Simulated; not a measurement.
## Varying the input for RbBr

The reference input for the program (plane-wave DFT with PAW):

```yaml
crystal:
  lattice:
    - [4.1260773, 0.0, 0.0]
    - [0.0, 4.1260773, 0.0]
    - [0.0, 0.0, 4.1260773]
  atoms:
    - { symbol: Rb, position: [0.0, 0.0, 0.0] }
    - { symbol: Br, position: [0.5, 0.5, 0.5] }
basis:
  ecutwfc: 420
kpoints:
  mp_grid: { grid: [4, 4, 4] }
hamiltonian:
  xc: pbe
scf:
  occupations: { method: gaussian, width: 0.1 }
output:
  forces: true
  stress: true
  eigenvalues: true
```

Command:

```bash
dft run input.yaml --threads 1 --pin off --max-ram 1331MiB --backend cpu --events-out ev --progress --plain --runs-dir out
```

The run converges in 7 SCF iterations on 10 irreducible k-points: pressure 0.82 GPa, gap on the sampled k-points 4.08 eV.

The inputs are trials, many of them unsound on purpose. Their numbers show the effect of the settings and aren't properties of the material. Each trial's input is given as a difference from the reference's; energies are extrapolated to zero smearing where there is one, and pressure is positive in compression. Charged cells sit in a uniform background, and their pressures hang on that convention.

Question: Trial 1 (strained):

```diff
 crystal:
   lattice:
-    - [4.1260773, 0.0, 0.0]
-    - [0.0, 4.1260773, 0.0]
-    - [0.0, 0.0, 4.1260773]
+    - [4.3791448614, -0.1339280907, -0.0996653067]
+    - [-0.1339280907, 4.0094064775, -0.0205283763]
+    - [-0.0996653067, -0.0205283763, 4.0438772823]
+total_charge: -2
 basis:
-  ecutwfc: 420
+  ecutwfc: "24 Ry"
 kpoints:
-  mp_grid: { grid: [4, 4, 4] }
+  mp_grid: { grid: [2, 2, 2] }
 hamiltonian:
+  pseudopotentials: { kind: nc }
 scf:
-  occupations: { method: gaussian, width: 0.1 }
+  occupations: { method: fermi_dirac, width: "300 K" }
+  n_extra_bands: 8
+  mixing: { beta: 0.29, ndim: 12 }
+  initial_density: { chi_scale: 0, normalization: atom }
+  max_iter: 82
```

What happens?

Answer: The run converges in 9 SCF iterations on 8 irreducible k-points: pressure -6.53 GPa (with the neutralising background of the charged cell) (unreliable at so low a cutoff), no gap. It warns that the cutoff lies under the recommended one, 630 eV for these potentials.

Question: Trial 2:

```diff
+total_charge: 0.1
 basis:
+  ecutrho_ratio: 4
 kpoints:
-  mp_grid: { grid: [4, 4, 4] }
+  mp_grid: { grid: [1, 1, 1], shift: [0.21, 0.66, 0.98] }
+  band_path: { path: [[0, 0, 0], [0.5, 0, 0], [0.5, 0.5, 0.5]], npoints: 4 }
 hamiltonian:
-  xc: pbe
+  xc: blyp
+  dispersion: rvv10
 scf:
+  eigensolver: { kind: davidson, full_accuracy: true }
+  max_iter: 87
```

What happens?

Answer: The program refuses the input:

```text
Error: inconsistent input (hamiltonian.dispersion, hamiltonian.xc): `dispersion: rvv10` has no canonical (b, C) pairing for the chosen semilocal exchange/correlation — only rPW86-x + PBE96-c (the original rVV10) and r²SCAN are tabulated
```

Next try, with these keys changed back:

```diff
 hamiltonian:
-  dispersion: rvv10
```

The run converges in 6 SCF iterations on 1 irreducible k-point: pressure 5.40 GPa (with the neutralising background of the charged cell), no gap.

Question: Trial 3:

```diff
 basis:
-  ecutwfc: 420
+  ecutwfc: 290
+  precision: f64
 kpoints:
-  mp_grid: { grid: [4, 4, 4] }
+  mp_grid: { grid: [1, 1, 1] }
 hamiltonian:
-  xc: pbe
+  xc: rpbe
 scf:
+  mixing: { algorithm: msr1, ndim: 3, preconditioner: ldos }
+  initial_density: { chi_scale: 0, normalization: atom }
+  convergence: { dr2_threshold: "1e-10 eV" }
+  max_iter: 81
```

How does this run end?

Answer: The run converges in 10 SCF iterations on 1 irreducible k-point: pressure 18.83 GPa, gap on the sampled k-points 3.92 eV. It warns that the cutoff lies under the recommended one, 420 eV for these potentials.

Question: Trial 4:

```diff
 basis:
-  ecutwfc: 420
+  ecutwfc: 460
 kpoints:
-  mp_grid: { grid: [4, 4, 4] }
+  mp_grid: { kspacing: 0.52 }
 scf:
-  occupations: { method: gaussian, width: 0.1 }
+  occupations: { method: fermi_dirac, width: 0.76 }
+  n_extra_bands: 8
+  convergence: { dr2_threshold: "1e-5 eV" }
+accuracy: low
```

What does the program give?

Answer: The run converges in 6 SCF iterations on 4 irreducible k-points: energy 77.4 meV per atom above the reference (the smearing is far too wide for the extrapolation to zero width), pressure 1.30 GPa. It warns that the SCF threshold is loose for the forces; that the SCF threshold is loose for the stress.

Question: Trial 5:

```diff
 basis:
-  ecutwfc: 420
+  ecutwfc: 450
 kpoints:
-  mp_grid: { grid: [4, 4, 4] }
+  mp_grid: { grid: [2, 2, 2], shift: [0, 0, 0.5] }
 scf:
+  eigensolver: { kind: davidson, full_accuracy: true }
+  max_iter: 88
```

What does the program give?

Answer: The run converges in 6 SCF iterations on 3 irreducible k-points: energy 26.3 meV per atom above the reference, pressure 1.01 GPa, gap on the sampled k-points 5.47 eV. It warns that the mesh lowers the symmetry.

Question: Trial 6:

```diff
 kpoints:
-  mp_grid: { grid: [4, 4, 4] }
+  mp_grid: { kspacing: 0.34 }
 scf:
+  convergence: { dr2_threshold: "1e-3 eV" }
```

What happens?

Answer: The run converges in 6 SCF iterations on 10 irreducible k-points: energy 1.12 meV per atom below the reference, pressure 0.81 GPa, gap on the sampled k-points 4.13 eV. It warns that the SCF threshold is loose for the forces; that the SCF threshold is loose for the stress.

Question: Trial 7:

```diff
 basis:
-  ecutwfc: 420
+  ecutwfc: "39 Ry"
```

What does the program give?

Answer: The run converges in 7 SCF iterations on 10 irreducible k-points: energy 0.37 meV per atom below the reference, pressure 0.82 GPa, gap on the sampled k-points 4.08 eV.

Question: Trial 8:

```diff
 basis:
-  ecutwfc: 420
+  ecutwfc: "23 Ha"
 kpoints:
+  band_path: { path: [[0, 0, 0], [0.5, 0, 0], [0.5, 0.5, 0.5]], npoints: 8 }
 hamiltonian:
+  dispersion: none
 scf:
+  convergence: { dr2_threshold: "1e-13 eV" }
```

How does this run end?

Answer: The run converges in 10 SCF iterations on 10 irreducible k-points: pressure 0.82 GPa, gap on the sampled k-points 4.08 eV.

Wall times with 2 atoms in the input, where recorded: RPBE single point, 2.1 s; PBE single point (7 runs), 2 to 7.1 s each; BLYP single point, 3.7 s. They ran on one thread (processor not recorded). Each time covers all that its run computed. The program was a development build.
